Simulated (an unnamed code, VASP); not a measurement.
# Nb (monovacancy in Nb): VASP beside the unnamed code, part 2 of 3

One calculation is typed for both programs; each brings its own data sets. How far apart do they land? The unnamed-code run is a path of several images between two structures; VASP solves one of them, and the two are compared there.

VASP 6.6.1 and the unnamed code.

So far: The starting structure; the unnamed code: path of images, PBE.

### 3. VASP: single point, PBE, pair 1

Level of this step: PBE; plane waves and PAW (Nb_sv) (VASP).

The same cell, functional, mesh and smearing now go to VASP, with its own data sets.

Lines of VASP's logs that name or quote its potential files are left out.

Contents of INCAR:

```
SYSTEM = Nb
PREC = Accurate
ENCUT = 400
EDIFF = 1E-06
NELM = 120
ISMEAR = 1
SIGMA = 0.1
LREAL = Auto
ALGO = Normal
GGA = PE
NBANDS = 400
LASPH = .TRUE.
LORBIT = 11
LWAVE = .FALSE.
LCHARG = .FALSE.
ISIF = 2
GGA_COMPAT = .FALSE.
KPAR = 8
```

Contents of POSCAR:

```
Nb
1.0
    9.9251526210      0.0000000000      0.0000000000
    0.0000000000      9.9251526210      0.0000000000
    0.0000000000      0.0000000000      9.9251526210
Nb
53
Direct
    0.0000000000      0.0000000000      0.0000000000
    0.1681959839      0.1681959839      0.1681959839
    0.0000000000      0.0000000000      0.3327331011
    0.1682582499      0.1682582499      0.5000000000
    0.0000000000      0.0000000000      0.6672668989
    0.1681959839      0.1681959839      0.8318040161
    0.0000000000      0.3327331011      0.0000000000
    0.1682582499      0.5000000000      0.1682582499
    0.0000000000      0.3314829944      0.3314829944
    0.1604962534      0.5000000000      0.5000000000
    0.0000000000      0.3314829944      0.6685170056
    0.1682582499      0.5000000000      0.8317417500
    0.0000000000      0.6672668989      0.0000000000
    0.1681959839      0.8318040161      0.1681959839
    0.0000000000      0.6685170056      0.3314829944
    0.1682582499      0.8317417500      0.5000000000
    0.0000000000      0.6685170056      0.6685170056
    0.1681959839      0.8318040161      0.8318040161
    0.3327331011      0.0000000000      0.0000000000
    0.5000000000      0.1682582499      0.1682582499
    0.3314829944      0.0000000000      0.3314829944
    0.5000000000      0.1604962534      0.5000000000
    0.3314829944      0.0000000000      0.6685170056
    0.5000000000      0.1682582499      0.8317417500
    0.3314829944      0.3314829944      0.0000000000
    0.5000000000      0.5000000000      0.1604962534
    0.3416195136      0.3416195136      0.3416195136
    0.3416195136      0.3416195136      0.6583804864
    0.5000000000      0.5000000000      0.8395037465
    0.3314829944      0.6685170056      0.0000000000
    0.5000000000      0.8317417500      0.1682582499
    0.3416195136      0.6583804864      0.3416195136
    0.5000000000      0.8395037465      0.5000000000
    0.3416195136      0.6583804864      0.6583804864
    0.5000000000      0.8317417500      0.8317417500
    0.6672668989      0.0000000000      0.0000000000
    0.8318040161      0.1681959839      0.1681959839
    0.6685170056      0.0000000000      0.3314829944
    0.8317417500      0.1682582499      0.5000000000
    0.6685170056      0.0000000000      0.6685170056
    0.8318040161      0.1681959839      0.8318040161
    0.6685170056      0.3314829944      0.0000000000
    0.8317417500      0.5000000000      0.1682582499
    0.6583804864      0.3416195136      0.3416195136
    0.8395037465      0.5000000000      0.5000000000
    0.6583804864      0.3416195136      0.6583804864
    0.8317417500      0.5000000000      0.8317417500
    0.6685170056      0.6685170056      0.0000000000
    0.8318040161      0.8318040161      0.1681959839
    0.6583804864      0.6583804864      0.3416195136
    0.8317417500      0.8317417500      0.5000000000
    0.6583804864      0.6583804864      0.6583804864
    0.8318040161      0.8318040161      0.8318040161
```

Contents of KPOINTS:

```
Automatic mesh
0
Gamma
3 3 3
0 0 0
```

The projector-augmented-wave data sets are Nb_sv (PBE family, release 64).

Run with:

```console
> mpirun -np 8 vasp_std
```

Numbers of over 12 decimals in the logs are rounded to 6 here.

Output:

```text
[banner, memory and clock lines left out]
running    8 mpi-ranks, on    1 nodes
[...]
|                                                                             |
|           W    W    AA    RRRRR   N    N  II  N    N   GGGG   !!!           |
|           W    W   A  A   R    R  NN   N  II  NN   N  G    G  !!!           |
|           W    W  A    A  R    R  N N  N  II  N N  N  G       !!!           |
|           W WW W  AAAAAA  RRRRR   N  N N  II  N  N N  G  GGG   !            |
|           WW  WW  A    A  R   R   N   NN  II  N   NN  G    G                |
|           W    W  A    A  R    R  N    N  II  N    N   GGGG   !!!           |
|                                                                             |
|     For optimal performance we recommend to set                             |
|       NCORE = 2 up to number-of-cores-per-socket                            |
|     NCORE specifies how many cores store one orbital (NPAR=cpu/NCORE).      |
|     This setting can greatly improve the performance of VASP for DFT.       |
|     The default, NCORE=1 might be grossly inefficient on modern             |
|     multi-core architectures or massively parallel machines. Do your        |
|     Unfortunately you need to use the default for GW and RPA                |
|     calculations (for HF NCORE is supported but not extensively tested      |
|     yet).                                                                   |
|                                                                             |

 LDA part: xc-table for (Slater+PW92), standard interpolation
 POSCAR, INCAR and KPOINTS ok, starting setup
[...]
entering main loop
       N       E                     dE             d eps       ncg     rms          rms(c)
DAV:   1     0.860211560108E+04    0.86021E+04   -0.33443E+05  3200   0.152E+03
DAV:   2     0.309375675388E+03   -0.82927E+04   -0.81119E+04  3520   0.672E+02
DAV:   3    -0.474238167361E+03   -0.78361E+03   -0.75312E+03  5136   0.135E+02
DAV:   4    -0.556297616839E+03   -0.82059E+02   -0.78378E+02  5560   0.410E+01
[...]
DAV:  17    -0.538744128966E+03    0.41255E-04   -0.18604E-04  4960   0.354E-02    0.193E-02
DAV:  18    -0.538744130238E+03   -0.12724E-05   -0.33774E-05  5616   0.135E-02    0.118E-02
DAV:  19    -0.538744130037E+03    0.20118E-06   -0.55544E-06  3032   0.513E-03
   1 F= -.53874413E+03 E0= -.53874444E+03  d E =0.915967E-03
```

Parts of OUTCAR (step 3):

```text
  Total      -12.3046369    -12.3046369    -12.3046369     -0.0000000      0.0000000     -0.0000000
  in kB      -20.1635874    -20.1635874    -20.1635874     -0.0000000      0.0000000     -0.0000000
  external PRESSURE =     -20.1635874 kB  Pullay stress =       0.0000000 kB

 POSITION                                       TOTAL-FORCE (eV/Angst)
 -----------------------------------------------------------------------------------
      0.00000      0.00000      0.00000         0.000000     -0.000000     -0.000000
      1.66937      1.66937      1.66937        -0.005495     -0.005495     -0.005495
      0.00000      0.00000      3.30243         0.000000     -0.000000     -0.001530
      1.66999      1.66999      4.96258        -0.001435     -0.001435     -0.000000
      0.00000      0.00000      6.62273         0.000000     -0.000000      0.001530
      1.66937      1.66937      8.25578        -0.005495     -0.005495      0.005495
      0.00000      3.30243      0.00000         0.000000     -0.001530     -0.000000
      1.66999      4.96258      1.66999        -0.001435     -0.000000     -0.001435
      0.00000      3.29002      3.29002         0.000000      0.003945      0.003945
      1.59295      4.96258      4.96258         0.004905     -0.000000     -0.000000
      0.00000      3.29002      6.63513         0.000000      0.003945     -0.003945
      1.66999      4.96258      8.25516        -0.001435     -0.000000      0.001435
      0.00000      6.62273      0.00000         0.000000      0.001530     -0.000000
      1.66937      8.25578      1.66937        -0.005495      0.005495     -0.005495
[...]
-----------------------------------------------------------------------------------
    total drift:                                0.000009      0.000009      0.000009

  FREE ENERGIE OF THE ION-ELECTRON SYSTEM (eV)
  ---------------------------------------------------
  free  energy   TOTEN  =      -538.7441300370 eV

  energy  without entropy=     -538.7450460036  energy(sigma->0) =     -538.74443536

[... 3 further parts left out ...]
[key lines of the parts left out:]
E-fermi :  10.8553
```

The run ends at a pressure of -2.02 GPa, with forces up to 0.0095 eV/Å.

### 4. Side by side

Known differences besides the potentials themselves: the cutoff is 420 eV in the unnamed code and 400 eV in VASP (PREC = Accurate, projectors in real space). Total energies have different zeros and are not compared.

The largest component of a force difference here is 3 meV/Å.

### 5. The unnamed code: path of images, PBE

With cell and atoms fixed, the geometry can't cause a difference; cores, projectors, grids and the points listed under the comparison can.

The unnamed-code run is a path of several images between two structures; VASP solves one of them, and the two are compared there.

This is the run of step 2 again, met here at its other cell.

### 6. VASP: single point, PBE, pair 2

The same cell, functional, mesh and smearing now go to VASP, with its own data sets.

INCAR is that of step 3.

Contents of POSCAR:

```
Nb
1.0
    9.9251526210      0.0000000000      0.0000000000
    0.0000000000      9.9251526210      0.0000000000
    0.0000000000      0.0000000000      9.9251526210
Nb
53
Direct
    0.0030846881      0.0030159738      0.0029242875
    0.1800156701      0.1799375857      0.1797074633
    0.0045701060      0.0045427009      0.3358613341
    0.1717957461      0.1718415893      0.5071215720
    0.9977603367      0.9978029557      0.6694054241
    0.1672578814      0.1672903242      0.8412086261
    0.0044519215      0.3358915603      0.0042629067
    0.1715835580      0.5071812185      0.1716905588
    0.0048200770      0.3357489932      0.3357579603
    0.1595589570      0.5029304022      0.5029513591
    0.9992115990      0.3292648612      0.6718931441
    0.1637135530      0.5022648205      0.8348466080
    0.9976495072      0.6694859267      0.9977853237
    0.1672233227      0.8414223256      0.1672207031
    0.9991734132      0.6719529920      0.3293693432
    0.1636632767      0.8350741108      0.5022869864
    0.9926303400      0.6666570533      0.6665706063
    0.1637895216      0.8338830964      0.8337516123
    0.3359633980      0.0044840620      0.0042914202
    0.5072746176      0.1716282928      0.1716835060
    0.3357923175      0.0046382158      0.3357729727
    0.5029520644      0.1595937171      0.5028647106
    0.3292581107      0.9993070132      0.6718702729
    0.5023116712      0.1637706806      0.8347978431
    0.3357622928      0.3357558445      0.0048809325
    0.5029847087      0.5028921157      0.1596875192
    0.3729832821      0.3732590461      0.3725577975
    0.3351387255      0.3351281463      0.6700609304
    0.4959382679      0.4959668821      0.8376037445
    0.3291079870      0.6719316322      0.9992910940
    0.5022126299      0.8349409139      0.1639339023
    0.3350175183      0.6704517557      0.3352755496
    0.4960406341      0.8374481801      0.4960904067
    0.3329030924      0.6579986474      0.6578887247
    0.4954499127      0.8277683290      0.8278221317
    0.6695106114      0.9976668369      0.9977564073
    0.8415437343      0.1671585378      0.1671546084
    0.6720561642      0.9992039417      0.3293330717
    0.8350917428      0.1636973316      0.5022467855
    0.6665888428      0.9926935129      0.6665080380
    0.8338599230      0.1637783379      0.8337043586
    0.6720289606      0.3290851158      0.9992483743
    0.8349910895      0.5021194323      0.1639391415
    0.6704356350      0.3349538417      0.3352356510
    0.8374268203      0.4960700543      0.4961138824
    0.6579899826      0.3329677765      0.6578391536
    0.8277000177      0.4955443193      0.8278213256
    0.6665051161      0.6665274835      0.9929575894
    0.8338257673      0.8337862717      0.1640575276
    0.6577678197      0.6577120019      0.3332323568
    0.8277866662      0.8278251543      0.4955247730
    0.6496874402      0.6498131813      0.6500350419
    0.8278258596      0.8279115006      0.8279694342
```

KPOINTS is that of step 3.

Run with:

```console
> mpirun -np 8 vasp_std
```

Output:

```text
[banner, memory and clock lines left out]
running    8 mpi-ranks, on    1 nodes
[...]
[... a notice as in an earlier step ...]

 LDA part: xc-table for (Slater+PW92), standard interpolation
 POSCAR, INCAR and KPOINTS ok, starting setup
[...]
entering main loop
       N       E                     dE             d eps       ncg     rms          rms(c)
DAV:   1     0.860712496030E+04    0.86071E+04   -0.33462E+05 11200   0.152E+03
DAV:   2     0.320496761513E+03   -0.82866E+04   -0.81058E+04 12216   0.672E+02
DAV:   3    -0.471723758017E+03   -0.79222E+03   -0.76127E+03 17920   0.135E+02
DAV:   4    -0.555591004461E+03   -0.83867E+02   -0.79880E+02 19184   0.413E+01
[...]
DAV:  22    -0.538544991239E+03    0.27224E-05   -0.27972E-06  8728   0.532E-03    0.543E-03
DAV:  23    -0.538544988875E+03    0.23641E-05   -0.13452E-06  7128   0.365E-03    0.222E-03
DAV:  24    -0.538544988342E+03    0.53376E-06   -0.84456E-07  6944   0.234E-03
   1 F= -.53854499E+03 E0= -.53854157E+03  d E =-.102683E-01
```

From OUTCAR (step 6):

```text
  Total      -12.7467879    -12.7111785    -12.6853967     -1.8613593     -1.8780227     -1.8675854
  in kB      -20.8881396    -20.8297865    -20.7875379     -3.0502063     -3.0775125     -3.0604090
  external PRESSURE =     -20.8351546 kB  Pullay stress =       0.0000000 kB

 POSITION                                       TOTAL-FORCE (eV/Angst)
 -----------------------------------------------------------------------------------
      0.03062      0.02993      0.02902        -0.011797     -0.010559     -0.008643
      1.78668      1.78591      1.78362        -0.035195     -0.036057     -0.031118
      0.04536      0.04509      3.33348        -0.006021     -0.007039     -0.008713
      1.70510      1.70555      5.03326        -0.007125     -0.011459      0.010944
      9.90292      9.90335      6.64395         0.003478      0.002765     -0.001051
      1.66006      1.66038      8.34912         0.007850      0.006020     -0.007986
      0.04419      3.33378      0.04231        -0.003477     -0.005918      0.002346
      1.70299      5.03385      1.70405        -0.006232      0.022113     -0.009301
      0.04784      3.33236      3.33245         0.025613     -0.003959     -0.012836
      1.58365      4.99166      4.99187        -0.001492      0.021590      0.010565
      9.91733      3.26800      6.66864         0.007899      0.007369      0.008704
      1.62488      4.98505      8.28598         0.022075     -0.004987      0.012532
      9.90182      6.64475      9.90317         0.005096     -0.005400      0.004477
      1.65972      8.35125      1.65969         0.005984     -0.015140      0.004186
[...]
-----------------------------------------------------------------------------------
    total drift:                                0.009455      0.007917      0.003026

  FREE ENERGIE OF THE ION-ELECTRON SYSTEM (eV)
  ---------------------------------------------------
  free  energy   TOTEN  =      -538.5449883415 eV

  energy  without entropy=     -538.5347200805  energy(sigma->0) =     -538.54156559

[... 1 part as in an earlier step ...]

[... 2 further parts left out ...]
[key lines of the parts left out:]
E-fermi :  10.8709
```

The run ends at a pressure of -2.08 GPa, with forces up to 0.45 eV/Å.

### 7. Differences

Forces on 9 of the 53 atoms, those with the largest forces and the largest differences (eV/Å; atoms numbered as in POSCAR):

| atom | unnamed code x, y, z | VASP x, y, z |
| --- | --- | --- |
| Nb2 | -0.027, -0.029, -0.024 | -0.035, -0.036, -0.031 |
| Nb21 | -0.003, 0.032, -0.013 | -0.005, 0.031, -0.014 |
| Nb27 | -0.258, -0.273, -0.246 | -0.258, -0.274, -0.245 |
| Nb28 | 0.033, 0.036, -0.008 | 0.032, 0.034, -0.010 |
| Nb32 | 0.033, -0.016, 0.023 | 0.032, -0.018, 0.021 |
| Nb44 | -0.015, 0.036, 0.023 | -0.016, 0.035, 0.022 |
| Nb46 | -0.011, 0.030, -0.001 | -0.006, 0.031, 0.004 |
| Nb52 | 0.004, 0.003, 0.003 | 0.010, 0.007, 0.005 |
| Nb53 | -0.002, -0.005, -0.001 | 0.002, -0.001, 0.003 |

The forces differ by 2.5 meV/Å r.m.s., which is 6.6 % of the r.m.s. force of 0.038 eV/Å (both taken over all components).

### 8. The unnamed code: path of images, PBE

With cell and atoms fixed, the geometry can't cause a difference; cores, projectors, grids and the points listed under the comparison can.

The unnamed-code run is a path of several images between two structures; VASP solves one of them, and the two are compared there.

This is the run of step 2 again, met here at its other cell.

(Continued in part 3 of 3.)

[Lines on the potential files, build, host, timing and source positions are cut from VASP's logs without a mark.]

[Logs are printed without paths, hosts, clocks, repeated set-up lines and the standing remarks that a program may print on its own settings, such as how far it seeks lower states.]

[Hosts, paths, dates, database ids (printed as entryN), source tags and the programs' standing remarks are cut or masked in the printed files.]

[VASP runs that did not converge can be left out without a line of their own.]
